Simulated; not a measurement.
# SnS, space group Cmcm: a convergence test of the plane-wave cutoff

Computed with the Python package of the program (0.2.0).

The cells in order, each with its output:

In [1]:
```python
import dft as az
import pandas as pd
```

In [2]:
```python
params = {
    "xc": "PBEsol",
    "smearing": "fixed",
    "kmesh": (6, 6, 4),
}
```

In [3]:
```python
lattice = az.Lattice.of(
    [2.074, -5.74, 0.0],
    [2.074, 5.74, 0.0],
    [0.0, 0.0, 4.177],
)
sites = [
    ("Sn", [0.88, 0.12, 0.25]),
    ("Sn", [0.12, 0.88, 0.75]),
    ("S", [0.651, 0.349, 0.25]),
    ("S", [0.349, 0.651, 0.75]),
]
sns = az.Crystal(lattice=lattice)
for symbol, position in sites:
    sns = sns.atom(symbol, position)

sns.resolved().tree()["lattice"]
```
Out [3]:
```text
((2.074, -5.74, 0.0), (2.074, 5.74, 0.0), (0.0, 0.0, 4.177))
```

In [4]:
```python
calculation = (
    sns.calculation()
    .functional(params["xc"])
    .occupations(params["smearing"])
    .kpoints(*params["kmesh"])
    .band_table()
)
```

In [5]:
```python
rows = []
for value in [250, 350, 450, 550, 650]:
    rep = calculation.basis(value).run().report
    rows.append((value, rep["free_energy_ev"] / len(rep["lattice"]["sites"]), rep["n_iterations"], rep["gap_by_band_count_ev"], rep["n_pw"]))
```
```text
DeckWarning: basis.ecutwfc = 250 eV is below the records' recommended 420 eV, and the density's cutoff is lower with it unless basis.ecutrho_ratio is high enough to keep the records' density cutoff: compare with a run at a higher cutoff
DeckWarning: basis.ecutwfc = 350 eV is below the records' recommended 420 eV, and the density's cutoff is lower with it unless basis.ecutrho_ratio is high enough to keep the records' density cutoff: compare with a run at a higher cutoff
```

In [6]:
```python
table = pd.DataFrame(rows, columns=["cutoff (eV)", "F/atom (eV)", "iterations", "gap by band count (eV)", "plane waves"])
table.round(5)
```
Out [6]:
```text
   cutoff (eV)  F/atom (eV)  iterations  gap by band count (eV)  plane waves
0          250  -3417.50059           7                 0.79732          893
1          350  -3417.78034           6                 0.76829         1483
2          450  -3417.78288           6                 0.76773         2163
3          550  -3417.78322           6                 0.76773         2889
4          650  -3417.78332           6                 0.76773         3791
```

In [7]:
```python
# the last row is the reference
for row in rows[:-1]:
    shift = 1000 * (row[1] - rows[-1][1])
    print(f"{row[0]}: {shift:+.2f} meV/atom" + ("  (within 1 meV)" if abs(shift) < 1 else ""))
```
```text
250: +282.73 meV/atom
350: +2.98 meV/atom
450: +0.44 meV/atom  (within 1 meV)
550: +0.09 meV/atom  (within 1 meV)
```

From 450 eV on it stays within 1 meV an atom of the value at 650 eV; the first row (250 eV) is off by 282.7 meV and the last but one by 0.09 meV. The energy falls steadily, as expected when plane waves are added. The last run costs about 3.1 times the first.

Semilocal gaps usually lie well under measured ones. Of the deposited cell: it was measured well above room temperature. This is a high-temperature or high-pressure form, not the ambient phase. The starting cell is as deposited in a crystallographic database; the results hold for this polymorph, which needn't be the stable one. Levels are Kohn-Sham eigenvalues on this mesh, without spin-orbit coupling. Warnings are shown shortened and without file and line. Shifts are counted from the last row, which is itself no proven limit. Timing: 24 s on 1 thread of Arm Neoverse V1, with other jobs on the host, peak memory 0.57 GiB.
